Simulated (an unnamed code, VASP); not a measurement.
# KBr (Fm-3m): VASP beside the unnamed code

Aim: how closely do two programs agree when they are given the same cell, functional and k mesh? The cell is taken from a series of runs on this material, whose earlier steps may have relaxed, scaled, displaced or heated it; both programs get it as it stands.

Calculated with the unnamed code; plane waves, with VASP 6.6.1 beside it; HSE06.

## (1) Set-up

The structure is cubic, space group Fm-3m (No. 225). The conventional cell has a = 6.550 Å, b = 6.550 Å, c = 6.550 Å, α = 90.00°, β = 90.00°, γ = 90.00°. Nearest to K lie 6 Br at 3.27 Å. Nearest to Br lie 6 K at 3.27 Å. Farther neighbours and most contacts between anions are not listed.

## (2) VASP: single point, HSE06

A single point takes one fixed geometry, so differences don't come from the geometry; what else differs is listed under the comparison.

Lines of VASP's logs that name or quote its potential files are left out.

The run reads the wave functions of an earlier VASP run, which isn't shown here.

The input, INCAR:

```
SYSTEM = KBr
PREC = Accurate
ENCUT = 400
EDIFF = 1E-06
NELM = 100
ISMEAR = -1
SIGMA = 0.01
LREAL = .FALSE.
ALGO = Normal
LHFCALC = .TRUE.
AEXX = 0.25
GGA = PE
HFSCREEN = 0.208
LASPH = .TRUE.
NBANDS = 14
PRECFOCK = Fast
LORBIT = 11
LWAVE = .FALSE.
LCHARG = .FALSE.
KPAR = 8
ISIF = 2
```

The input, POSCAR:

```
KBr
1.0
    0.0000000000      3.2749662158      3.2749662158
    3.2749662158      0.0000000000      3.2749662158
    3.2749662158      3.2749662158      0.0000000000
K Br
1 1
Direct
    0.0000000000      0.0000000000      0.0000000000
    0.5000000000      0.5000000000      0.5000000000
```

The input, KPOINTS:

```
Automatic mesh
0
Gamma
5 5 5
0 0 0
```

Potentials, in the order of the species: K_sv and Br (PBE family, release 64).

On the command line:

```bash
mpirun -np 8 vasp_std
```

Numbers of over 12 decimals in the logs are rounded to 6 here.

The program printed:

```text
[banner, memory and clock lines left out]
running    8 mpi-ranks, on    1 nodes
 distrk:  each k-point on    1 cores,    8 groups
 distr:  one band on    1 cores,    1 groups

 POSCAR found type information on POSCAR K Br
 POSCAR found :  2 types and       2 ions
|                                                                             |
|           W    W    AA    RRRRR   N    N  II  N    N   GGGG   !!!           |
|           W    W   A  A   R    R  NN   N  II  NN   N  G    G  !!!           |
|           W    W  A    A  R    R  N N  N  II  N N  N  G       !!!           |
|           W WW W  AAAAAA  RRRRR   N  N N  II  N  N N  G  GGG   !            |
|           WW  WW  A    A  R   R   N   NN  II  N   NN  G    G                |
|           W    W  A    A  R    R  N    N  II  N    N   GGGG   !!!           |
|                                                                             |
|     For optimal performance we recommend to set                             |
|       NCORE = 2 up to number-of-cores-per-socket                            |
|     NCORE specifies how many cores store one orbital (NPAR=cpu/NCORE).      |
|     This setting can greatly improve the performance of VASP for DFT.       |
|     The default, NCORE=1 might be grossly inefficient on modern             |
|     multi-core architectures or massively parallel machines. Do your        |
|     Unfortunately you need to use the default for GW and RPA                |
|     calculations (for HF NCORE is supported but not extensively tested      |
|     yet).                                                                   |
|                                                                             |

 LDA part: xc-table for (Slater+PW92), standard interpolation
 found WAVECAR, reading the header
 POSCAR, INCAR and KPOINTS ok, starting setup
 FFT: planning ... GRIDC
 FFT: planning ... GRID_SOFT
 FFT: planning ... GRID
 reading WAVECAR
 the WAVECAR file was read successfully
 initial charge from wavefunction
 entering main loop
       N       E                     dE             d eps       ncg     rms          rms(c)
DAV:   1    -0.715986939344E+01   -0.71599E+01   -0.12810E-01   304   0.358E+00    0.118E+00
DAV:   2    -0.716128917851E+01   -0.14198E-02   -0.54767E-03   358   0.513E-01    0.714E-01
DAV:   3    -0.716096233474E+01    0.32684E-03   -0.43875E-04   342   0.175E-01    0.404E-01
DAV:   4    -0.716088429124E+01    0.78043E-04   -0.12446E-04   334   0.881E-02    0.228E-01
DAV:   5    -0.716086691532E+01    0.17376E-04   -0.28580E-05   432   0.382E-02    0.131E-01
DAV:   6    -0.716086113332E+01    0.57820E-05   -0.46108E-06   358   0.171E-02    0.765E-02
DAV:   7    -0.716085953554E+01    0.15978E-05   -0.18221E-06   346   0.105E-02    0.451E-02
DAV:   8    -0.716085926006E+01    0.27548E-06   -0.63931E-07   248   0.677E-03
   1 F= -.71608593E+01 E0= -.71608593E+01  d E =-.441998E-16
```

Parts of OUTCAR (step 2):

```text
ion  position               nearest neighbor table
   1  0.000  0.000  0.000-   2 3.27   2 3.27   2 3.27   2 3.27   2 3.27   2 3.27
   2  0.500  0.500  0.500-   1 3.27   1 3.27   1 3.27   1 3.27   1 3.27   1 3.27

  LATTYP: Found a face centered cubic cell.
 ALAT       =     6.5499324316

 Subroutine GETGRP returns: Found 48 space group operations
 (whereof 48 operations were pure point group operations)

The static configuration has the point symmetry O_h .

 Found     10 irreducible k-points:

   k-points           NKPTS =     10   k-points in BZ     NKDIM =    125   number of bands    NBANDS=     14

   dimension x,y,z NGX =    30 NGY =   30 NGZ =   30
   dimension x,y,z NGXF=    60 NGYF=   60 NGZF=   60

   ENCUT  =  400.0 eV  29.40 Ry    5.42 a.u.   7.55  7.55  7.55*2*pi/ulx,y,z

   NELECT =      16.0000    total number of electrons

 k-points in reciprocal lattice and weights: Automatic mesh
   0.00000000  0.00000000  0.00000000       0.008
   0.20000000  0.00000000  0.00000000       0.064
   0.40000000  0.00000000  0.00000000       0.064
   0.20000000  0.20000000  0.00000000       0.048
   0.40000000  0.20000000  0.00000000       0.192
  -0.40000000  0.20000000  0.00000000       0.192
  -0.20000000  0.20000000  0.00000000       0.096
   0.40000000  0.40000000  0.00000000       0.048
  -0.40000000  0.40000000  0.00000000       0.096
  -0.40000000  0.40000000  0.20000000       0.192

  exchange ACFDT corr.  =         0.00000000  see jH, gK, PRB 81, 115126

 average (electrostatic) potential at core
       1 -31.9009       2 -61.1085

 E-fermi :  -2.1866

 k-point     1 :       0.0000    0.0000    0.0000
  band No.  band energies     occupation
    ...
      4     -14.5628      2.00000
      5     -14.5628      2.00000
      6      -2.5219      2.00000
      7      -2.5219      2.00000
      8      -2.5219      2.00000
      9       3.1438      0.00000
     10       6.4540      0.00000
     11       6.4540      0.00000
     12       6.4540      0.00000
     13       7.4193      0.00000
    ...

 k-point     2 :       0.2000    0.0000    0.0000
  band No.  band energies     occupation
    ...
      4     -14.5641      2.00000
      5     -14.4620      2.00000
      6      -3.0392      2.00000
      7      -2.6537      2.00000
      8      -2.6537      2.00000
      9       4.0657      0.00000
     10       6.2522      0.00000
     11       6.9546      0.00000
     12       6.9546      0.00000
     13       7.9676      0.00000
    ...

 k-point     3 :       0.4000    0.0000    0.0000
  band No.  band energies     occupation
    ...
      4     -14.5662      2.00000
      5     -14.3132      2.00000
      6      -3.7035      2.00000
      7      -2.8529      2.00000
      8      -2.8529      2.00000
      9       5.1606      0.00000
     10       6.9005      0.00000
     11       8.2301      0.00000
     12       8.2301      0.00000
     13       9.1019      0.00000
    ...

  Total        0.3852903      0.3852903      0.3852903     -0.0000000     -0.0000000      0.0000000
  in kB        8.7871521      8.7871521      8.7871521     -0.0000000     -0.0000000      0.0000000
  external PRESSURE =       8.7871521 kB  Pullay stress =       0.0000000 kB

  energy-cutoff  :      400.00
  volume of cell :       70.25
      direct lattice vectors                 reciprocal lattice vectors
     0.000000000  3.274966216  3.274966216    -0.152673331  0.152673331  0.152673331
     3.274966216  0.000000000  3.274966216     0.152673331 -0.152673331  0.152673331
     3.274966216  3.274966216  0.000000000     0.152673331  0.152673331 -0.152673331

 POSITION                                       TOTAL-FORCE (eV/Angst)
 -----------------------------------------------------------------------------------
      0.00000      0.00000      0.00000        -0.000000      0.000000     -0.000000
      3.27497      3.27497      3.27497         0.000000     -0.000000      0.000000
 -----------------------------------------------------------------------------------
    total drift:                                0.000001     -0.000002      0.000000

  FREE ENERGIE OF THE ION-ELECTRON SYSTEM (eV)
  ---------------------------------------------------
  free  energy   TOTEN  =        -7.1608592601 eV

  energy  without entropy=       -7.1608592601  energy(sigma->0) =       -7.16085926

 total charge
# of ion       s       p       d       tot
------------------------------------------
    1        1.959   5.624   0.021   7.603
    2        1.594   3.345   0.001   4.940
--------------------------------------------------
tot          3.552   8.969   0.022  12.543

[... 3 further parts left out ...]
```

The k-mesh is coarse for exact exchange; levels may shift by about 0.1 eV on a finer one.

## (3) the unnamed code: single point, HSE06

The unnamed code runs on its PAW soft_1 files.

The same cell, functional, mesh and smearing now go to the unnamed code.

The input, input.yaml:

```yaml
crystal:
  lattice:
    - [0.0, 3.2749662158, 3.2749662158]
    - [3.2749662158, 0.0, 3.2749662158]
    - [3.2749662158, 3.2749662158, 0.0]
  atoms:
    - { symbol: K, position: [0.0, 0.0, 0.0] }
    - { symbol: Br, position: [0.5, 0.5, 0.5] }
basis:
  ecutwfc: 420
  xc_grid: 2
hamiltonian:
  xc: hse06
  pseudopotentials: { kind: paw, paw: { folder: soft_1 } }
kpoints:
  mp_grid: { grid: [5, 5, 5] }
scf:
  occupations: { method: fermi_dirac, width: 0.01 }
  max_iter: 150
output:
  forces: true
  stress: true
checkpoint:
  write: "../hse06.run"
  compress: false
  write_wavefunctions: false
  write_every: 100000
```

On the command line:

```bash
dft run input.yaml --threads 4 --pin off --max-ram 15073MiB --backend cpu --events-out ev --progress --plain --runs-dir out
```

The program printed:

```text
Warning: output.stress: scf.convergence.dr2_threshold = 1e-7 eV (the SCF's general default) is looser than the 2e-10 eV advised for a printed stress (1e-10 eV for each atom of the cell: 2). What an SCF threshold leaves in a stress goes as its square root, and in the free energy as the threshold itself, and one threshold admits the most on a small cell: [figures from the program's tests cut] Set scf.convergence.dr2_threshold to 2e-10 eV or tighter. The threshold is an SCF's pass mark: one that does not reach it within its budget of iterations ends unconverged, or closes short of it on a stop that the run arms, and scf.convergence.dr2_threshold's page says what that costs each kind of run
Warning: output.stress: scf.exx.energy_threshold = 1e-6 eV is looser than the 2e-8 eV advised for a stress under a hybrid functional (1e-8 eV for each atom of the cell: 2). Every SCF of the exchange loop can meet its threshold on dr2 while the loop round them stops early: no threshold on dr2 bounds what that leaves in the stress. Set scf.exx.energy_threshold to 2e-8 eV or tighter. The threshold is the loop's pass mark: a loop that does not reach it within its budget of cycles ends unconverged, and scf.exx.energy_threshold's page has the law
Engine: dft, aarch64-unknown-linux-gnu
Pseudopotentials: kind: paw
Pseudopotential: K, paw, valence charge 9, recommended cutoff 420 eV (normal), soft_1/K.paw
Pseudopotential: Br, paw, valence charge 7, recommended cutoff 420 eV (normal), soft_1/Br.paw
Functional definition: HSE06
  parameter a = 0.25
  parameter omega = 0.11/bohr
  exchange = pbe_x - a*pbe_x_sr(omega) + a*exact_x_sr(omega)
  correlation = pbe_c
Crystal: 2 atoms, lattice volume = 70.251 Å³
Basis set: ecut = 420 eV, 1363 PW (Γ), exchange–correlation on 64×64×64 points (8 copies of the dense FFT grid, shifted against one another)
Bands: 12, of which v1, the nominal top of the filled ones, is band 8 counted from 1 (7 counted from 0)
Symmetry: 48 space group operations
Space group: Fm-3m (ITA 225), of the structure as read, at distance tolerance 4.1e-5 Å
k-points: 10 of 125
Non-local potential: K, projectors of the file, l = 0: 3, l = 1: 2, l = 2: 2
Non-local potential: Br, projectors of the file, l = 0: 2, l = 1: 2, l = 2: 2
PAW form: soft (Blöchl's): semilocal exchange-correlation on the pseudo side does not see the compensation charge
PAW frozen core: K, regenerated for the run's functional, and the local potential with it (the file was generated under x = pbe(κ = 0.804, μ = 0.219515), c = pbe(β = 0.066725))
PAW frozen core: Br, regenerated for the run's functional, and the local potential with it (the file was generated under x = pbe(κ = 0.804, μ = 0.219515), c = pbe(β = 0.066725))
PAW one-centre angular grid: K, 110 points (default); XC on 64 Gauss nodes
PAW one-centre angular grid: Br, 110 points (default); XC on 64 Gauss nodes
Initial density: superposition of atomic densities (chi_scale 0.1, normalization cell, long waves kept (reshape's long-wave potential 0.00 eV rms))
Initial wavefunctions: pseudopotential atomic-orbital guess
Functional: x = pbe(κ = 0.804, μ = 0.219515), c = pbe(β = 0.066725), warm-up for x = pbe(κ = 0.804, μ = 0.219515) + 0.25 (exact − pbe) at short range (hse, ω = 0.207870 Å⁻¹), c = pbe(β = 0.066725); HSE06 as pw.x's `hse` composes it (authors' and Libxc's form: `xc: wpbeh`)
SCF iter   1: F=—  HF=-4325.148861 eV  |F-HF|=—  |Δ(HF+E_count)|=         —  Δρ=3.55e-2  dr2=1.50e0  ethr=1.00e-1  ⟨swp⟩=7.7  Hψ=437  notcnv=0
preconditioner: auto → none  [insulator: Δε(μ)=3.436 eV  Ē_g=14.850 eV  σ=0.010 eV  W_gap=1.00  n_scr=14 (ndim 8)  ℏωp=16.6 eV  f_vac=0.000  D(μ)=0.00/eV (n_scr^D=0)]
iter 2 solved again at ethr=4.93e-4 eV; its pass at ethr=9.37e-3 eV (dr2=7.89e-2 eV) is discarded
SCF iter   2: F=—  HF=-4324.500957 eV  |F-HF|=—  |Δ(HF+E_count)|=   6.48e-1  Δρ=8.35e-3  dr2=7.84e-2  ethr=4.93e-4  ⟨swp⟩=3.5  Hψ=662  notcnv=1  defer=10
SCF iter   3: F=—  HF=-4324.491238 eV  |F-HF|=—  |Δ(HF+E_count)|=   9.72e-3  Δρ=3.72e-3  dr2=9.98e-3  ethr=4.90e-4  ⟨swp⟩=4.1  Hψ=277  notcnv=0  defer=6
SCF iter   4: F=-4324.496559 eV  HF=-4324.496007 eV  |F-HF|=5.52e-4  |Δ(HF+E_count)|=   4.77e-3  Δρ=9.92e-4  dr2=6.81e-4  ethr=6.24e-5  ⟨swp⟩=5.8  Hψ=354  notcnv=0  defer=12
SCF 1 stopped early in 4 iterations: F = -4324.496559 eV  dr2 = 6.81e-4
  greatest PAW one-centre occupation: 0.988 electrons in one spin orbital (limit 2), on the K atom at site 0 (counted from 0), in its partial waves of l = 0
Initial density: handed on by an earlier stage of this run
Initial wavefunctions: those handed on with the density
Functional: x = pbe(κ = 0.804, μ = 0.219515) + 0.25 (exact − pbe) at short range (hse, ω = 0.207870 Å⁻¹), c = pbe(β = 0.066725); HSE06 as pw.x's `hse` composes it (authors' and Libxc's form: `xc: wpbeh`)
Exchange kernel: α = 0.2500, screened, ω = 0.2079 Å⁻¹, Wigner–Seitz truncation, v(0) = 1046.4373 eV·Å³, q-mesh 5×5×5, nearest image of the exchange supercell L = 23.16 Å, pair-density grid 18×18×18, without the augmentation charges, whose exchange is taken in its separable form by FFT convolution over the k-point mesh (sized by the pseudopotential files, 27×27×27 at the most), smooth part of the exact exchange by density-matrix convolution
Frozen-core exchange: fock
SCF iter   1: F=—  HF=-4327.403513 eV  |F-HF|=—  |Δ(HF+E_count)|=         —  Δρ=3.18e-3  dr2=6.82e-3  ethr=4.25e-5  ⟨swp⟩=7.6  Hψ=526  notcnv=0
preconditioner: auto → none  [insulator: Δε(μ)=5.655 eV  Ē_g=16.671 eV  σ=0.010 eV  W_gap=1.00  n_scr=14 (ndim 8)  ℏωp=16.6 eV  f_vac=0.047  D(μ)=0.00/eV (n_scr^D=0)]
SCF iter   2: F=—  HF=-4327.402732 eV  |F-HF|=—  |Δ(HF+E_count)|=   7.80e-4  Δρ=1.22e-3  dr2=8.67e-4  ethr=3.87e-5  ⟨swp⟩=3.1  Hψ=285  notcnv=0
SCF iter   3: F=—  HF=-4327.404499 eV  |F-HF|=—  |Δ(HF+E_count)|=   1.77e-3  Δρ=2.08e-4  dr2=3.71e-5  ethr=4.37e-6  ⟨swp⟩=5.3  Hψ=364  notcnv=0  defer=4
SCF iter   4: F=—  HF=-4327.404488 eV  |F-HF|=—  |Δ(HF+E_count)|=   1.05e-5  Δρ=4.09e-5  dr2=2.12e-6  ethr=1.82e-7  ⟨swp⟩=3.3  Hψ=241  notcnv=0  defer=1
SCF iter   5: F=-4327.404502 eV  HF=-4327.404504 eV  |F-HF|=1.64e-6  |Δ(HF+E_count)|=   1.56e-5  Δρ=1.65e-5  dr2=2.94e-7  ethr=5.58e-9  ⟨swp⟩=4.9  Hψ=378  notcnv=0  defer=2
SCF 2 stopped early in 5 iterations: F = -4327.404502 eV  dr2 = 2.94e-7
hybrid outer 1: dexx = +2.247e-3 eV, tail = 5.54e-6 eV
Exchange kernel: α = 0.2500, screened, ω = 0.2079 Å⁻¹, Wigner–Seitz truncation, v(0) = 1046.4373 eV·Å³, q-mesh 5×5×5, nearest image of the exchange supercell L = 23.16 Å, pair-density grid 18×18×18, without the augmentation charges, whose exchange is taken in its separable form by FFT convolution over the k-point mesh (sized by the pseudopotential files, 27×27×27 at the most), smooth part of the exact exchange by density-matrix convolution
Frozen-core exchange: fock
SCF iter   1: F=—  HF=-4327.404622 eV  |F-HF|=—  |Δ(HF+E_count)|=         —  Δρ=2.68e-5  dr2=1.38e-7  ethr=1.73e-7  ⟨swp⟩=7.3  Hψ=401  notcnv=0
preconditioner: auto → none  [insulator: Δε(μ)=5.667 eV  Ē_g=16.681 eV  σ=0.010 eV  W_gap=1.00  n_scr=14 (ndim 8)  ℏωp=16.6 eV  f_vac=0.073  D(μ)=0.00/eV (n_scr^D=0)]
SCF iter   2: F=—  HF=-4327.404622 eV  |F-HF|=—  |Δ(HF+E_count)|=   3.38e-8  Δρ=9.97e-6  dr2=1.74e-8  ethr=7.00e-10  ⟨swp⟩=2.4  Hψ=209  notcnv=0
SCF iter   3: F=-4327.404622 eV  HF=-4327.404622 eV  |F-HF|=6.09e-10  |Δ(HF+E_count)|=   5.34e-9  Δρ=1.16e-6  dr2=1.72e-9  ethr=1.02e-10  ⟨swp⟩=3.0  Hψ=248  notcnv=0
SCF 3 converged in 3 iterations: F = -4327.404622 eV  dr2 = 1.72e-9
  Residual-converged pass: ⟨swp⟩=3.0  Hψ=242  notcnv=0  max |occ|·‖R‖ = 2.3e-6 eV (tolerance 2.4e-6 eV)  dr2=1.83e-9  dr2_onsite=7.19e-11  max |Δocc| = 0.0e0
hybrid outer 2: dexx = +6.836e-8 eV, tail = 5.83e-9 eV, Δε = 1.43e-3 eV (about 4.47e-5 eV left of the loop's levels)
hybrid SCF converged: 2 outer / 8 inner (+4 warm-up), last move |dexx| = 6.84e-8 eV, tail = 5.83e-9 eV
Stability not checked: this state was not tested for a lower state beside it, because the functional holds exact exchange (a hybrid, or Hartree-Fock), whose exchange loop this test does not read (fock_operator; see scf.lower_state_search)
Free energy (F): -4327.404622 eV
Frozen-core exchange: fock
Harris-Foulkes:  -4327.404622 eV  (|F-HF|=6.09e-10)
Internal energy: -4327.404622 eV  (E = F + TS)
E sigma→0 (E₀):  -4327.404622 eV
Fermi energy:    3.212955 eV
--- Per-component energies (eV) ---
  E_band       = -155.822609
  E_kinetic    = 387.719045
  E_local      = -809.184345  (includes V_loc(G=0)·N_el)
  E_nonlocal   = 63.783414
  E_hartree    = 268.711143
  E_xc         = -265.251055
  E_vxc        = -219.499544  (∫ρ·V_xc dr)
  E_exx        = -37.414476  (= α·E_x^exact, valence–valence)
  E_paw        = -3129.163072  (= ΣΔE_a)
  E_vpaw       = -41.233782  (= ΣTr[D̂ρ^β])
  E_aug_tail   = -0.000006  (compensation charges beyond the density's cutoff)
  E_ewald      = -806.100924
  E_core_change = -0.504349  (= ΣΔE_core)
  E_smearing   = -0.000000  (= −TS)
  E_closure    = 0.000003  (closes the sum)
  Σ components = -4327.404622   (vs F -4327.404622, Δ=-9.09e-13)
--- Forces (eV/Å), atoms counted from 1 ---
  atom   1  K     -0.00000000     0.00000000     0.00000000
  atom   2  Br     0.00000000     0.00000000     0.00000000
  max |Σ_I F_I| component: 2.33e-30 eV/Å
--- Stress (GPa, compression-positive) ---
        0.858938       0.000000      -0.000000
        0.000000       0.858938       0.000000
       -0.000000       0.000000       0.858938
  P = ⅓ Tr σ = 0.8589 GPa (8.589 kbar)
--- Band table (eV; the first three rows and the last of 10) ---
  k-point 0: bands = ["-29.5198", "-12.9671", "-11.6473", "-11.6473", "-11.6473", "0.3739", "0.3739", "0.3739", "6.0410"]
  k-point 1: bands = ["-29.5175", "-13.0355", "-11.6486", "-11.6486", "-11.5460", "-0.1442", "0.2412", "0.2412", "6.9630"]
  k-point 2: bands = ["-29.5138", "-13.1302", "-11.6507", "-11.6507", "-11.3964", "-0.8099", "0.0406", "0.0406", "8.0532"]
  k-point 9: bands = ["-29.5116", "-12.9810", "-11.7051", "-11.6957", "-11.5315", "-0.4914", "-0.1460", "-0.0870", "8.5968"]
  guard bands above this table: 3 of the run's 12 bands. The solve was not asked for them (output.publish_guard_bands: true or output.eigenvalues: true publishes all)
```

Run time: 5.9 s. Hardware: 4 threads of Arm Neoverse V2, shared host; peak memory 0.94 GiB.

The column dr2 measures how far the density is from self-consistency, as an energy; F and HF (Harris–Foulkes) agree once it is small.

The run ends at a pressure of 0.86 GPa.

## (4) Side by side

Known differences besides the potentials themselves: exact exchange at q = 0 is treated differently, which shows on coarse meshes; VASP keeps PBE cores, the unnamed code makes them for the functional; the cutoff is 420 eV in the unnamed code and 400 eV in VASP; VASP takes a coarser grid for exact exchange (PRECFOCK = Fast). Total energies have different zeros and are not compared.

Both answers:

```csv
quantity,unnamed code,VASP,difference
pressure (GPa),0.86,0.88,-0.02
gap on the k mesh (eV),5.667,5.666,+0.001
```

A gap on the mesh is an upper bound, since the band edges may lie between its points.

## (5) Summary of results

| Quantity | Value |
| --- | --- |
| difference in gap on the k mesh (single point, HSE06) | 0.0013 eV |

What this shows: The difference in gap on the k mesh is 0.0013 eV (single point, HSE06), within the 0.08 eV picked in this series as the mark of a large difference. How closely two codes agree says nothing of how well the functional describes the real material.

[Lines on the potential files, build, host, timing and source positions are cut from VASP's logs without a mark.]

[Logs are printed without paths, hosts, clocks, repeated set-up lines and the standing remarks that a program may print on its own settings, such as how far it seeks lower states.]

[Hosts, paths, dates, database ids (printed as entryN), source tags and the programs' standing remarks are cut or masked in the printed files.]

[VASP runs that did not converge can be left out without a line of their own.]
